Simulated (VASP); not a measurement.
# BN (P6_3mc) in VASP: a series of runs

Runs on BN. Level: r2SCAN. Tasks: single point.

Everything below comes from runs of VASP 6.6.1. Logs are shortened: lines on timing, memory, paths and dates and some standing lists are left out, and cuts for length are marked.

### 1 The structure

It takes space group P6_3mc (No. 186, hexagonal). The conventional cell has a = 2.554 Å, b = 2.554 Å, c = 4.227 Å, α = 90.00°, β = 90.00°, γ = 120.00°. N (site symmetry 3m) is surrounded by 4 B at 1.57 to 1.58 Å. B (site symmetry 3m) is surrounded by 4 N at 1.57 to 1.58 Å.

Measurements of this composition are mostly on another form, of space group No. 194.

### 2 Single point, r2SCAN

File INCAR:

```
  ADDGRID = F
  ALGO = Normal
  EDIFF = 1E-6
  ENCUT = 200
  ISIF = 2
  ISMEAR = 0
  LASPH = T
  LCHARG = F
  LMIXTAU = T
  LREAL = F
  LWAVE = F
  METAGGA = R2SCAN
  NBANDS = 16
  NELM = 100
  PREC = Accurate
  SIGMA = 0.05
```

File KPOINTS:

```
k-points
0
Gamma
  9 9 5
```

File POSCAR:

```
BN
1.0
    2.5539396017      0.0000000000      0.0000000000
   -1.2769698009      2.2117765748      0.0000000000
    0.0000000000      0.0000000000      4.2268550000
N B
2 2
Direct
    0.3333333333      0.6666666667      0.1252760000
    0.6666666667      0.3333333333      0.6252760000
    0.3333333333      0.6666666667      0.4997240000
    0.6666666667      0.3333333333      0.9997240000
```

Potentials or basis: VASP PAW PBE potentials, release 64 (N_s, B_s).

Launch:

```
$ cat potpaw_PBE.64/N_s/POTCAR potpaw_PBE.64/B_s/POTCAR > POTCAR
$ mpirun -np 1 vasp_std > vasp.out
```

OUTCAR:

```text
EDIFF = 1E-6
   ENCUT = 200
   ISIF = 2
   ISMEAR = 0
   LASPH = T
   LREAL = F
   METAGGA = R2SCAN
   NELM = 100
   PREC = Accurate

 Found     36 irreducible k-points:

 Following reciprocal coordinates:
            Coordinates               Weight
  0.000000  0.000000  0.000000      1.000000
  0.111111  0.000000  0.000000      6.000000
  0.222222  0.000000  0.000000      6.000000
  0.333333  0.000000  0.000000      6.000000
  0.444444  0.000000  0.000000      6.000000
  0.111111  0.111111  0.000000      6.000000
   k-points           NKPTS =     36   k-points in BZ     NKDIM =     36   number of bands    NBANDS=     16
   number of dos      NEDOS =    301   number of ions     NIONS =      4
   total plane-waves  NPLWV =   2880
   dimension x,y,z NGX =    12 NGY =   12 NGZ =   20
   dimension x,y,z NGXF=    24 NGYF=   24 NGZF=   40
   ions per type =               2   2
   NGX,Y,Z   is equivalent  to a cutoff of   7.81,  7.81,  7.87 a.u.
   NGXF,Y,Z  is equivalent  to a cutoff of  15.62, 15.62, 15.73 a.u.
 SYSTEM =  unknown system
   PREC   = accura    normal or accurate (medium, high low for compatibility)
   ISTART =      0    job   : 0-new  1-cont  2-samecut
   ICHARG =      2    charge: 1-file 2-atom 10-const
   ISPIN  =      1    spin polarized calculation?
   LNONCOLLINEAR =      F non collinear calculations
   LSORBIT =      F    spin-orbit coupling
   LASPH  =      T    aspherical Exc in radial PAW
   ENCUT  =  200.0 eV  14.70 Ry    3.83 a.u.   2.94  2.94  4.87*2*pi/ulx,y,z
   NELM   =    100;   NELMIN=  2; NELMDL= -5     # of ELM steps
   EDIFF  = 0.1E-05   stopping-criterion for ELM
   LREAL  =      F    real-space projection
   EDIFFG = 0.1E-04   stopping-criterion for IOM
   NSW    =      0    number of steps for IOM
   IBRION =     -1    ionic relax: 0-MD 1-quasi-New 2-CG
   NFREE  =      0    steps in history (QN), initial steepest desc. (CG)
   ISIF   =      2    stress and relaxation
   ISYM   =      2    0-nonsym 1-usesym 2-fastsym
   POTIM  = 0.5000    time-step for ionic-motion
   TEBEG  =    0.0;   TEEND  =   0.0 temperature during run
   PSTRESS=    0.0 pullay stress
   NELECT =      16.0000    total number of electrons
   NUPDOWN=      -1.0000    fix difference up-down
   EMIN   =  10.00;   EMAX   =-10.00  energy-range for DOS
   EFERMI =   0.00;   METHOD = LEGACY
   ISMEAR =     0;   SIGMA  =   0.05  broadening in eV -4-tet -1-fermi 0-gaus
   EFERMI_NEDOS =   21; number of points for ismear=-14 and -15
   IALGO  =     38    algorithm
   IMIX   =      4    mixing-type and parameters
     AMIX     =   0.40;   BMIX     =  1.00
     AMIX_MAG =   1.60;   BMIX_MAG =  1.00
  volume/ion in A,a.u.               =       5.97        40.28
  Fermi-wavevector in a.u.,A,eV,Ry     =   1.432600  2.707222 27.923836  2.052344
  Thomas-Fermi vector in A             =   2.552210
   LORBIT       =      0    0 simple, 1 ext, 2 COOP (PROOUT), +10 PAW based schemes
   METAGGA = R2SCAN    functional components
   LHFCALC =     F    Hartree Fock is set to
   AEXX    =    0.0000 exact exchange contribution
   IVDW    =     0    specifies the selected vdW correction
   LEPSILON=     F    determine dielectric tensor
   LRPA    =     F    only Hartree local field effects (RPA)
 non-spin polarized calculation
 Gauss-broadening in eV      SIGMA  =   0.05
  energy-cutoff  :      200.00
  volume of cell :       23.88
 maximum number of plane-waves:       162
 NGX is ok and might be reduce to    12
   NGX =  5   NGY =  5   NGZ =  9

 number of electron      15.9999977 magnetization

 Free energy of the ion-electron system (eV)
  ---------------------------------------------------
  ext. energy  EPLUGINS =         0.00000000
  ---------------------------------------------------
  free energy    TOTEN  =       -36.91548961 eV

  energy without entropy =      -36.91548961  energy(sigma->0) =      -36.91548961

 E-fermi :   9.7614     XC(G=0): -13.5829

 val. band max:        9.5501583947   @ k =   0.0000   0.0000   0.0000
 cond. band min:      15.1064517127   @ k =   0.3333   0.3333   0.0000
 fundamental gap:      5.5562933179
 Fermi energy:         9.7614414612

 k-point     1 :       0.0000    0.0000    0.0000
  band No.  band energies     occupation
      1     -12.2558      2.00000
      2      -8.0848      2.00000
      3      -2.1363      2.00000
      4       7.2116      2.00000
      5       7.2116      2.00000
      6       9.1400      2.00000
[... 8 lines left out ...]
     15      22.4128      0.00000
     16      26.5698      0.00000

 k-point     2 :       0.1111    0.0000    0.0000
  band No.  band energies     occupation
      1     -11.9744      2.00000
      2      -7.8778      2.00000
      3      -1.8579      2.00000
      4       5.8331      2.00000
      5       6.7345      2.00000
      6       8.5243      2.00000
[... 8 lines left out ...]
     15      23.2172      0.00000
     16      26.1711      0.00000

 k-point     3 :       0.2222    0.0000    0.0000
  band No.  band energies     occupation
      1     -11.1739      2.00000
      2      -7.3226      2.00000
      3      -1.0512      2.00000
      4       3.1656      2.00000
      5       5.6079      2.00000
      6       5.8658      2.00000
[... 8 lines left out ...]
     15      25.0641      0.00000
     16      25.5547      0.00000

 k-point     4 :       0.3333    0.0000    0.0000
  band No.  band energies     occupation
      1      -9.9169      2.00000
      2      -6.6579      2.00000
      3       0.2285      2.00000
      4       0.7311      2.00000
      5       3.3606      2.00000
      6       4.7270      2.00000
[... 8 lines left out ...]
     15      26.4461      0.00000
     16      27.1350      0.00000

 k-point     5 :       0.4444    0.0000    0.0000
  band No.  band energies     occupation
      1      -8.4972      2.00000
      2      -6.6321      2.00000
      3      -0.6146      2.00000
      4       1.2704      2.00000
      5       1.7993      2.00000
      6       4.2225      2.00000
[... 8 lines left out ...]
     15      26.7528      0.00000
     16      28.4744      0.00000

 k-point     6 :       0.1111    0.1111    0.0000
  band No.  band energies     occupation
      1     -11.4384      2.00000
      2      -7.4972      2.00000
      3      -1.3165      2.00000
      4       4.1800      2.00000
      5       5.2844      2.00000
      6       7.0535      2.00000
[... 8 lines left out ...]
     15      24.8373      0.00000
     16      25.7183      0.00000

 [... further k-points ...]
[... 5 lines left out ...]
  --------------------------------------------------------------------------------------
  -------------------------------------------------------------------------------------
  Total       -8.5476401     -8.5476401     -8.8869159      0.0000000      0.0000000      0.0000000
  in kB     -573.5715240   -573.5715240   -596.3379229      0.0000000      0.0000000      0.0000000
  external PRESSURE =    -581.1603236 kB  Pullay stress =       0.0000000 kB

 VOLUME and BASIS-vectors are now :
 -----------------------------------------------------------------------------
  energy-cutoff  :      200.00
  volume of cell :       23.88
      direct lattice vectors                 reciprocal lattice vectors
     2.553939602  0.000000000  0.000000000     0.391551938  0.226062617  0.000000000
    -1.276969801  2.211776575  0.000000000     0.000000000  0.452125233  0.000000000
     0.000000000  0.000000000  4.226855000     0.000000000  0.000000000  0.236582518

 POSITION                                       TOTAL-FORCE (eV/Angst)
 -----------------------------------------------------------------------------------
     -0.00000      1.47452      0.52952        -0.000000      0.000000      0.156515
      1.27697      0.73726      2.64295         0.000000     -0.000000      0.156515
     -0.00000      1.47452      2.11226        -0.000000      0.000000     -0.156515
      1.27697      0.73726      4.22569        -0.000000     -0.000000     -0.156515
 -----------------------------------------------------------------------------------
    total drift:                                0.000002      0.000003      0.002149

  FREE ENERGIE OF THE ION-ELECTRON SYSTEM (eV)
  ---------------------------------------------------
  free  energy   TOTEN  =       -36.9154896099 eV

  energy  without entropy=      -36.9154896099  energy(sigma->0) =      -36.91548961
```

stdout:

```text
POSCAR found type information on POSCAR N B
 POSCAR found :  2 types and       4 ions
 scaLAPACK will be used
 -----------------------------------------------------------------------------
|                                                                             |
|                                                                             |
|     You enforced a specific xc type in the INCAR file but a different       |
|     I HOPE YOU KNOW WHAT YOU ARE DOING!                                     |
|                                                                             |
 -----------------------------------------------------------------------------

 LDA part: xc-table for (None), standard interpolation
 POSCAR, INCAR and KPOINTS ok, starting setup
 FFT: planning ... GRIDC
 FFT: planning ... GRID_SOFT
 FFT: planning ... GRID
 WAVECAR not read
 entering main loop
```

It took 19 s on 1 thread of Intel Xeon Platinum 8488C (Sapphire Rapids), shared host; peak memory 0.1 GiB.

The run converged, but a check on its numbers failed (symmetry, net force, bounds or a known fault of this set-up), so they aren't taken as properties of the crystal.

Caveat: the cutoff lies under the usual one of these potentials, so the numbers hold a large basis-set error; the pressure on the cell as given is tens of GPa; the PAW data sets were made with another functional, which shifts forces and pressure a little; an odd mesh through Γ misses points on the zone boundary, where band edges often lie.

### 3 Single point, r2SCAN

Edit INCAR of step 2 so:

```diff
@@ -3,3 +3,3 @@
   EDIFF = 1E-6
-  ENCUT = 200
+  ENCUT = 500
   ISIF = 2
```

File KPOINTS:

```
k-points
0
Gamma
  6 6 3
```

POSCAR is that of step 2.

Potentials or basis: VASP PAW PBE potentials, release 64 (N_s, B_s).

Launch:

```
$ cat potpaw_PBE.64/N_s/POTCAR potpaw_PBE.64/B_s/POTCAR > POTCAR
$ mpirun -np 1 vasp_std > vasp.out
```

Run time: 37 s. Hardware: 1 thread of Intel Xeon Platinum 8488C (Sapphire Rapids), shared host; peak memory 0.13 GiB.

The run converged, but some of its settings lie outside the range that counts as converged, so its numbers aren't taken as properties of the crystal.

What came out:

```
Free energy            : -38.1437 eV
Pressure               : -3.7 GPa
Largest force          : 0.023 eV/Å
Band gap on the k mesh : 5.73 eV, indirect (least direct gap 8.93 eV)
```

Caveat: the k mesh is coarse (spacing up to 0.50 Å⁻¹), so the values aren't converged; the PAW data sets were made with another functional, which shifts forces and pressure a little; an odd mesh through Γ misses points on the zone boundary, where band edges often lie.

### 4 Single point, r2SCAN

Edit INCAR of step 3 so:

```diff
@@ -3,3 +3,3 @@
   EDIFF = 1E-6
-  ENCUT = 500
+  ENCUT = 350
   ISIF = 2
```

File KPOINTS:

```
k-points
0
Gamma
  7 7 4
```

POSCAR is that of step 3.

Launch:

```
$ cat potpaw_PBE.64/N_s/POTCAR potpaw_PBE.64/B_s/POTCAR > POTCAR
$ mpirun -np 1 vasp_std > vasp.out
```

Wall time 26 s (1 thread of Intel Xeon Platinum 8488C (Sapphire Rapids), shared host); peak memory 0.12 GiB.

The run converged, but some of its settings lie outside the range that counts as converged, so its numbers aren't taken as properties of the crystal.

Results:

```yaml
Free_energy: -38.0988 eV
Pressure: -3.4 GPa
Largest_force: 0.021 eV/Å
Band_gap_on_the_k_mesh: 6.12 eV, indirect (least direct gap 8.90 eV)
```

Caveat: the PAW data sets were made with another functional, which shifts forces and pressure a little; an odd mesh through Γ misses points on the zone boundary, where band edges often lie.
